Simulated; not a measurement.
Input file:

```yaml
crystal:
  lattice:
    - [6.26241735, 0.09089709, 0.01773459]
    - [0.09089709, 6.13897758, -0.02844558]
    - [0.01773459, -0.02844558, 6.03473565]
  atoms:
    - { symbol: Bi, position: [0.7375569793, 0.7461047326, 0.7403521271] }
    - { symbol: Bi, position: [0.7517650777, 0.2753030924, 0.2443736545] }
    - { symbol: Bi, position: [0.2534117547, 0.2760804716, 0.7157186058] }
    - { symbol: Bi, position: [0.2786552195, 0.7345756023, 0.2521235264] }
    - { symbol: F, position: [-0.0021664104, -0.0089919699, 0.0437143345] }
    - { symbol: F, position: [0.4900700495, 0.4857560226, 0.5183786093] }
    - { symbol: F, position: [0.0052605501, 0.4859900906, 0.4899624124] }
    - { symbol: F, position: [0.4990927729, -0.0081462498, 0.5169878695] }
    - { symbol: F, position: [0.5097078421, 0.4775277635, 0.0079463523] }
    - { symbol: F, position: [0.4982299675, -0.0060293866, 0.0239535281] }
    - { symbol: F, position: [-0.0284999146, 0.5047001538, -0.0065761148] }
    - { symbol: F, position: [-0.0105347685, -0.0114607893, 0.4867777208] }
    - { symbol: F, position: [0.2546881941, 0.2809157697, 0.2407961729] }
    - { symbol: F, position: [0.2477635401, 0.7430018794, 0.7434512216] }
    - { symbol: F, position: [0.7790141808, 0.7632649923, 0.2354946181] }
    - { symbol: F, position: [0.735984965, 0.2614061165, 0.7465453614] }
basis:
  ecutwfc: 420
kpoints:
  mp_grid: { grid: [4, 4, 4] }
hamiltonian:
  xc: pbe
  dispersion: d3bj
scf:
  occupations: { method: gaussian, width: 0.02 }
output:
  forces: true
  stress: true
  eigenvalues: true
```

Run as
```bash
dft run input.yaml --threads 4 --pin off --max-ram 7168MiB --backend cpu --events-out ev --progress --plain --runs-dir out
```

All numbers below come from an electronic-structure code, DFT PBE+D3(BJ), scalar-relativistic, plane waves, PAW.

Abridged output (final results; tables in files aren't shown):

```
SCF 1 converged in 6 iterations: F = -59287.439102 eV  dr2 = 4.40e-8
SCF converged after 6 iterations
Free energy (F): -59287.439102 eV
Harris-Foulkes:  -59287.439102 eV  (|F-HF|=1.22e-9)
Internal energy: -59287.439102 eV  (E = F + TS)
E sigma→0 (E₀):  -59287.439102 eV
Fermi energy:    7.575697 eV
--- Per-component energies (eV) ---
  E_band       = -749.933058
  E_kinetic    = 3641.240789
  E_local      = -11534.179859  (includes V_loc(G=0)·N_el)
  E_nonlocal   = 3137.125222
  E_hartree    = 3866.252561
  E_xc         = -1556.575022
  E_vxc        = -1793.830567  (∫ρ·V_xc dr)
  E_paw        = -45051.639586  (= ΣΔE_a)
  E_vpaw       = -1932.820618  (= ΣTr[D̂ρ^β])
  E_aug_tail   = 0.022739  (compensation charges beyond the density's cutoff)
  E_ewald      = -11787.136276
  E_disp       = -2.549670  (pairwise vdW)
  E_smearing   =  0.000000  (= −TS)
--- Forces (eV/Å), atoms counted from 1 ---
  atom   1  Bi     0.60790807     0.62720715     0.61199999
  atom   2  Bi     1.10541562    -0.88386177    -0.98807947
  atom   3  Bi    -0.32905893    -0.15615453    -0.13906993
  atom   4  Bi    -0.85217567     0.74403175    -0.59310828
  atom   5  F      0.33257895     0.71997724    -0.71740607
  atom   6  F      0.25548499     0.53881111    -0.52036255
  atom   7  F     -0.23247650     0.09448585     0.49627231
  atom   8  F     -0.28961264    -0.12495873    -0.11522708
  atom   9  F     -0.15988759     0.90902498     0.10596299
  atom  10  F     -0.03585294    -0.45691115    -0.24620829
  atom  11  F      0.30608781    -0.41374929    -0.33380213
  atom  12  F      0.42268446     0.34960045     0.69783524
  atom  13  F      0.11687299     0.35972733     0.71429721
  atom  14  F      0.14965650    -0.71671162     0.18214147
  atom  15  F     -1.53444883    -1.34513296     0.93251557
  atom  16  F      0.13681481    -0.24540759    -0.08770872
--- Stress (GPa, compression-positive) ---
      -13.157712       0.038283      -0.778324
        0.038284     -14.784224       1.290219
       -0.778324       1.290219     -13.759170
  P = ⅓ Tr σ = -13.9004 GPa (-139.004 kbar)
--- Band table (eV; the first three rows and the last of 36) ---
  k-point 0: bands = ["-17.0862", "-16.8278", "-16.8163", "-16.7508", "-16.7372", "-16.7138", "-16.6990", "-16.6866", "-16.6755", "-16.6670", "-16.6482", "-16.6379", "-16.6282", "-16.6212", "-16.5961", "-16.4812", "-16.4625", "-16.4572", "-16.4202", "-16.4100", "-16.1079", "-15.4230", "-15.3706", "-15.1824", "-14.7610", "-14.5300", "-14.3042", "-13.8737", "-13.3626", "-13.2423", "-13.0404", "-12.8250", "-3.6533", "-3.4589", "-3.4561", "-2.6000", "1.2776", "1.3716", "1.4000", "1.6341", "1.7055", "1.7736", "2.6937", "2.8133", "3.0139", "3.0372", "3.2000", "3.2399", "3.6375", "3.7529", "3.8132", "3.9697", "3.9955", "4.0574", "4.1453", "4.2325", "4.3594", "4.4795", "4.5198", "4.6235", "4.6681",  ...
  k-point 1: bands = ["-17.0829", "-16.8178", "-16.8034", "-16.7509", "-16.7380", "-16.7141", "-16.7010", "-16.6884", "-16.6747", "-16.6666", "-16.6632", "-16.6432", "-16.6317", "-16.6247", "-16.5971", "-16.4862", "-16.4692", "-16.4586", "-16.4207", "-16.4086", "-16.0701", "-15.4302", "-15.3742", "-15.1690", "-14.7653", "-14.5429", "-14.3038", "-13.8868", "-13.3600", "-13.2422", "-13.0403", "-12.8299", "-3.6798", "-3.5014", "-3.3491", "-2.7355", "1.3788", "1.4268", "1.5252", "1.8033", "1.8679", "2.0135", "2.6709", "2.7162", "2.8152", "2.9084", "3.1621", "3.2783", "3.3634", "3.6345", "3.6704", "3.7375", "3.9151", "3.9815", "4.0367", "4.1862", "4.2960", "4.4484", "4.5107", "4.6617", "4.9986",  ...
  k-point 2: bands = ["-17.0795", "-16.8059", "-16.7859", "-16.7512", "-16.7379", "-16.7187", "-16.7067", "-16.6926", "-16.6768", "-16.6718", "-16.6668", "-16.6505", "-16.6354", "-16.6260", "-16.5979", "-16.4901", "-16.4755", "-16.4597", "-16.4208", "-16.4074", "-16.0313", "-15.4500", "-15.3692", "-15.1530", "-14.7709", "-14.5557", "-14.3032", "-13.9000", "-13.3577", "-13.2420", "-13.0402", "-12.8348", "-3.7082", "-3.5407", "-3.1374", "-2.9738", "1.4662", "1.4976", "1.8027", "2.0121", "2.1342", "2.3271", "2.3475", "2.4922", "2.6850", "2.8491", "2.9054", "3.1739", "3.3275", "3.5682", "3.6346", "3.7215", "3.7971", "3.9153", "4.0175", "4.1428", "4.1887", "4.2842", "4.4853", "4.6501", "5.2745",  ...
  k-point 35: bands = ["-17.0770", "-16.8171", "-16.7958", "-16.7814", "-16.7360", "-16.7237", "-16.7069", "-16.6897", "-16.6727", "-16.6679", "-16.6522", "-16.6491", "-16.6264", "-16.6216", "-16.5939", "-16.4896", "-16.4814", "-16.4635", "-16.4167", "-16.4054", "-15.9462", "-15.4100", "-15.4060", "-15.1895", "-14.7656", "-14.5631", "-14.3330", "-13.9340", "-13.3565", "-13.2380", "-13.0454", "-12.8401", "-3.5182", "-3.4512", "-3.3443", "-3.2172", "1.6770", "1.8811", "1.9336", "2.1899", "2.4167", "2.4668", "2.6005", "2.6582", "2.7259", "2.7925", "2.9159", "2.9964", "3.2046", "3.3459", "3.4184", "3.5159", "3.6132", "3.7773", "3.8321", "3.9618", "4.3958", "4.5337", "4.5522", "4.6325", "5.3465", ...
```

The run converged.

It took 18 s on 4 threads of Intel(R) Xeon(R) Platinum 8175M CPU @ 2.50GHz (Skylake/Cascade Lake), with other jobs on the host, peak memory 1.2 GiB.

Spin–orbit coupling is left out, which can shift energies with elements as heavy as these.